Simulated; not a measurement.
# NiS: the cost of one run

Method: DFT r2SCAN, scalar-relativistic, plane waves, PAW.

### 1 Starting point

It takes space group P6_3/mmc (No. 194, hexagonal). Conventional cell: a = 3.451 Å, b = 3.451 Å, c = 5.182 Å, α = 90.00°, β = 90.00°, γ = 120.00°. Ni (site symmetry -3m) has 6 S at 2.38 Å and 2 Ni at 2.59 Å as nearest neighbours. Around S (site symmetry -6m2) lie 6 Ni at 2.38 Å.

Structure file:

```
CELL_PARAMETERS angstrom
3.45087 0.00000 0.00000
-1.72544 2.98854 0.00000
0.00000 0.00000 5.18220
ATOMIC_POSITIONS crystal
Ni 0.00000 0.00000 0.00000
Ni 0.00000 0.00000 0.50000
S 0.33333 0.66667 0.25000
S 0.66667 0.33333 0.75000
```

### 2 Relax at fixed volume

Contents of input.yaml:

```yaml
crystal:
  lattice:
    - [3.4508703934, 0.0, 0.0]
    - [-1.7254351967, 2.9885414259, 0.0]
    - [0.0, 0.0, 5.1821959277]
  atoms:
    - { symbol: Ni, position: [0.0, 0.0, 0.0], spin: 2.0 }
    - { symbol: Ni, position: [0.0, 0.0, 0.5], spin: 2.0 }
    - { symbol: S, position: [0.3333333333, 0.6666666667, 0.25] }
    - { symbol: S, position: [0.6666666667, 0.3333333333, 0.75] }
basis:
  ecutwfc: 500
  ecutrho_ratio: 4
kpoints:
  mp_grid: { grid: [12, 12, 8] }
hamiltonian:
  xc: r2scan
scf:
  occupations: { method: gaussian, width: 0.05 }
output:
  forces: true
  stress: true
  eigenvalues: true
  populations: true
magnetization:
  spin_polarized: true
relax:
  f_tol: 0.02
  max_steps: 40
  cell: { stress_tol: 0.2, fix: [volume] }
```

Run with:

```sh
dft run input.yaml --threads 4 --pin off --max-ram 10240MiB --backend cpu --events-out ev --progress --plain --runs-dir out
```

What time and memory should one allow on 4 threads of Intel Xeon Platinum 8259CL at 2.50GHz (Skylake/Cascade Lake), shared host?

About 65 s, with a peak of 0.82 GiB.
